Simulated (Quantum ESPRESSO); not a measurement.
Here is a Quantum ESPRESSO 7.5 calculation.

pw.in

```
&CONTROL
  calculation = 'scf'
  prefix = 'pwscf'
  outdir = './tmp'
  pseudo_dir = './pseudo'
  tprnfor = .true.
  tstress = .true.
  disk_io = 'nowf'
/
&SYSTEM
  ibrav = 0
  nat = 2
  ntyp = 2
  ecutwfc = 60
  ecutrho = 480
  nbnd = 14
  occupations = 'smearing'
  smearing = 'fd'
  degauss = 0.00367493
/
&ELECTRONS
  conv_thr = 4d-10
  electron_maxstep = 120
  mixing_beta = 0.5
/
ATOMIC_SPECIES
Y     88.9058 Y_pbe_v1.uspp.F.UPF
N     14.0070 N.pbe-n-radius_5.UPF
CELL_PARAMETERS angstrom
   0.0000000000    2.6479930000    2.6479930000
   2.6479930000    0.0000000000    2.6479930000
   2.6479930000    2.6479930000    0.0000000000
ATOMIC_POSITIONS crystal
Y      0.0064190000    0.0050590000   -0.0087160000
N      0.2498020000    0.2579250000    0.2460230000
K_POINTS automatic
9 9 9 0 0 0
```

Potentials or basis: SSSP 1.3 efficiency PBE.

Launch:

```sh
$ OMP_NUM_THREADS=1 pw.x -in pw.in > pw.out
```

Problem. Predict the band gap on the k mesh.

Solution. 2.10 eV, indirect (least direct gap 2.31 eV).

Problem. What does it give for the pressure?

Solution. -1.3 GPa.

Problem. What does it give for the largest force?

Solution. 0.176 eV/Å.

Forces in eV/Å, atoms in the order of the input:
```
Y    0.155 -0.034 -0.075
N   -0.155  0.034  0.075
```

Caveat: an odd mesh through Γ misses points on the zone boundary, where band edges often lie.

Timing: the PBE single point behind this (2 atoms in its input) needed 3.2 min (wall time) on one thread of Intel Xeon Platinum 8259CL (Skylake/Cascade Lake). The host was shared with other jobs, which can slow a run.
